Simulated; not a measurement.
## A run on Al₂Ru that went wrong

Someone meant to compute Al₂Ru with PBE, plane waves and PAW and wrote this input.

```yaml
crystal:
  lattice:
    - [-1.56042162, 1.56042162, 4.22180559]
    - [1.56042162, -1.56042162, 4.22180559]
    - [1.56042162, 1.56042162, -4.22180559]
  atoms:
    - { symbol: Al, position: [0.65920219, 0.65920219, 0.0] }
    - { symbol: Al, position: [0.34079781, 0.34079781, 0.0] }
    - { symbol: Ru, position: [0.0, 0.0, 0.0] }
basis:
  ecutwfc: 420
kpoints:
  mp_grid: { grid: [18, 18, 18] }
hamiltonian:
  xc: pbe
scf:
  occupations: { method: gaussian, width: 0.1 }
  max_iter: 12
  convergence: { dr2_threshold: "1e-19 eV" }
output:
  forces: true
  stress: true
  eigenvalues: true
```

Command:

```bash
dft run input.yaml --threads 1 --pin off --max-ram 2560MiB --backend cpu --events-out ev --progress --plain --runs-dir out
```

From the log (HF is the Harris–Foulkes energy, dr2 the density residual in eV):

```text
basis.fft_grid_basis auto: the FFT boxes are laid along the combinations [[1, 0, 1], [0, 1, 1], [0, 0, 1]] of the cell's own vectors, 3.121, 3.121 and 4.764 Å long. The dense box has 24×24×32 points. Along the cell's own vectors, as sized, it would have 32×32×32, 1.78 times as many. Of the 16 symmetry operations that the crystal satisfies within crystal.symmetry.tolerance (time reversal apart …
Pseudopotential: Al, paw, valence charge 3, recommended cutoff 420 eV (normal)
Pseudopotential: Ru, paw, valence charge 16, recommended cutoff 420 eV (normal)
Crystal: 3 atoms, lattice volume = 41.119 Å³
Basis set: ecut = 420 eV, 795 PW (Γ), FFT grids on a1+a3, a2+a3, a3, exchange–correlation on 48×48×64 points (8 copies of the dense FFT grid, shifted against one another)
Bands: 15, of which v1, the nominal top of the filled ones, is band 11 counted from 1 (10 counted from 0)
Symmetry: 16 space group operations
Space group: I4/mmm (ITA 139), of the structure as read, at distance tolerance 3.5e-5 Å
k-points: 480 of 5832
Initial density: superposition of atomic densities, corrected by the library's trained network
SCF iter   1: HF=-6955.671770 eV  Δρ=5.66e-3  dr2=1.71e-2
SCF iter   2: HF=-6955.669488 eV  Δρ=2.92e-3  dr2=5.29e-3
SCF iter   3: HF=-6955.668351 eV  Δρ=5.10e-4  dr2=1.61e-4
SCF iter   4: HF=-6955.668301 eV  Δρ=9.49e-5  dr2=3.29e-6
   ...
SCF iter  10: HF=-6955.668310 eV  Δρ=3.40e-9  dr2=2.36e-15
SCF iter  11: HF=-6955.668310 eV  Δρ=8.03e-10  dr2=1.90e-16
SCF iter  12: HF=-6955.668310 eV  Δρ=9.09e-11  dr2=2.89e-18
Error: did not converge after 12 iterations: dr2 = 2.89e-18 (threshold 1.00e-19), under the density mixer `msr1`, which `scf.mixing.algorithm: auto` chose by the deck's other keys (type `scf.mixing.algorithm: msr1` to keep it); raise `scf.max_iter`, which need not help a stalled SCF …
```

Task: What is the cause?
A. A Hubbard U on a species that isn't in the cell
B. One k-point for a metal
C. A charge on a gapped cell under fixed occupations
D. Plain mixing at a large step in a long cell
E. An SCF threshold too tight for the iterations allowed

Result: E. The residual can't fall so far within the iterations allowed. The cure is the default threshold.

Fix:

```diff
 scf:
-  max_iter: 12
-  convergence: { dr2_threshold: "1e-19 eV" }
```

Result of the mended run: a pressure of 3.99 GPa, a largest force of 0.052 eV/Å, no gap.

The mended run took 20 s on 1 thread of Intel(R) Xeon(R) Processor @ 2.70GHz, on a shared host, peak memory 0.55 GiB.